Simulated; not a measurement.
**InPt3: properties at the relaxed cell**

The task here is to estimate one member of a computed series from the others.

Computed with an electronic-structure code (DFT PBEsol, scalar-relativistic, plane waves, PAW, unless a step's input says otherwise).

1 further run of the same task is left out (set aside as unsound or not needed).

## The starting structure

It takes space group Pm-3m (No. 221, cubic). Conventional cell: a = 3.993 Å, b = 3.993 Å, c = 3.993 Å, α = 90.00°, β = 90.00°, γ = 90.00°. In (site symmetry m-3m) has 12 Pt at 2.82 Å in its first shell of neighbours. Pt (site symmetry 4/mmm) has 4 In at 2.82 Å and 8 Pt at 2.82 Å in its first shell of neighbours.

Structure file:

```cif
data_structure
_symmetry_space_group_name_H-M 'P 1'
_symmetry_Int_Tables_number 1
_cell_length_a 3.9929
_cell_length_b 3.9929
_cell_length_c 3.9929
_cell_angle_alpha 90.000
_cell_angle_beta 90.000
_cell_angle_gamma 90.000
_cell_volume 63.66
loop_
_atom_site_label
_atom_site_type_symbol
_atom_site_fract_x
_atom_site_fract_y
_atom_site_fract_z
_atom_site_occupancy
In1 In 0.00000 0.00000 0.00000 1
Pt1 Pt 0.50000 0.50000 0.00000 1
Pt2 Pt 0.00000 0.50000 0.50000 1
Pt3 Pt 0.50000 0.00000 0.50000 1
```

This cell was relaxed beforehand with the same method: volume 15.91 Å³/atom, gap on the mesh none (metal).

Set-up of the first run:

The input, input.yaml:

```yaml
crystal:
  lattice:
    - [3.9928636873, 0.0, 0.0]
    - [0.0, 3.9928636873, 0.0]
    - [0.0, 0.0, 3.9928636873]
  atoms:
    - { symbol: In, position: [0.0, 0.0, 0.0] }
    - { symbol: Pt, position: [0.5, 0.5, 0.0] }
    - { symbol: Pt, position: [0.0, 0.5, 0.5] }
    - { symbol: Pt, position: [0.5, 0.0, 0.5] }
basis:
  ecutwfc: 420
kpoints:
  mp_grid: { grid: [10, 10, 10] }
  band_path:
    path:
      - [[0.0, 0.0, 0.0], [0.0, 0.5, 0.0], [0.5, 0.5, 0.0], [0.0, 0.0, 0.0], [0.5, 0.5, 0.5], [0.0, 0.5, 0.0]]
      - [[0.5, 0.5, 0.5], [0.5, 0.5, 0.0]]
    npoints: 14
hamiltonian:
  xc: pbesol
scf:
  occupations: { method: gaussian, width: 0.1 }
  n_extra_bands: 10
output:
  forces: true
  stress: true
  eigenvalues: true
  populations: true
  dos: { projected: true, de: 0.02, nscf_kmesh: { grid: [15, 15, 15] } }
  bader: true
  write_density: true
  write_potential: true
  elf: true
  volumetric_format: npy
```

On the command line:

```bash
$ dft run input.yaml --threads 1 --pin off --max-ram 2560MiB --backend cpu --events-out ev --progress --plain --runs-dir out
```

Steps of the session up to this table: Bands, states and charges; Back to the database's cell; Volume × 0.97; Point at V/V0 = 1.03; Volume × 0.94; The cell scaled to 1.06 of its volume; Point at V/V0 = 0.91; The cell scaled to 1.10 of its volume; The cell scaled to 0.88 of its volume.

One table of the session follows, with a row left open; its other results are not shown here.

It belongs to the step «Equation of state». 

| volume (Å³/atom) | energy above the lowest point (meV/atom) | pressure (GPa) |
| --- | --- | --- |
| 14.005 | 213.1 | 40.88 |
| 14.482 | 111.7 | 27.63 |
| 14.960 | 46.3 | 16.65 |
| 15.437 | 10.8 | 7.53 |
| 15.915 | 0.0 | -0.02 |
| 16.392 | 9.7 | -6.25 |
| 16.869 | ? | ? |
| 17.506 | 93.1 | -16.82 |

Estimate the missing values for volume (Å³/atom) = 16.869.

Worked estimate for «energy above the lowest point (meV/atom)». A straight line through the neighbours (16.392, 9.7) and (17.506, 93.1) gives 9.7 + (93.1 − 9.7) × (16.869 − 16.392) / (17.506 − 16.392) = 45.4; a parabola fitted to 3 rows on both sides gives 35.0.

**Answer.** energy above the lowest point (meV/atom): 36.4; pressure (GPa): -11.39. In «energy above the lowest point (meV/atom)» the line misses by +9.0 and the parabola by -1.4.

Run times: 9 of the runs behind this (PBEsol single point; inputs of 4 atoms) needed 6.2 to 44 s of wall time each (median 8 s), on one thread of Arm Neoverse V2. The hosts were shared with other jobs. The program was a development build.
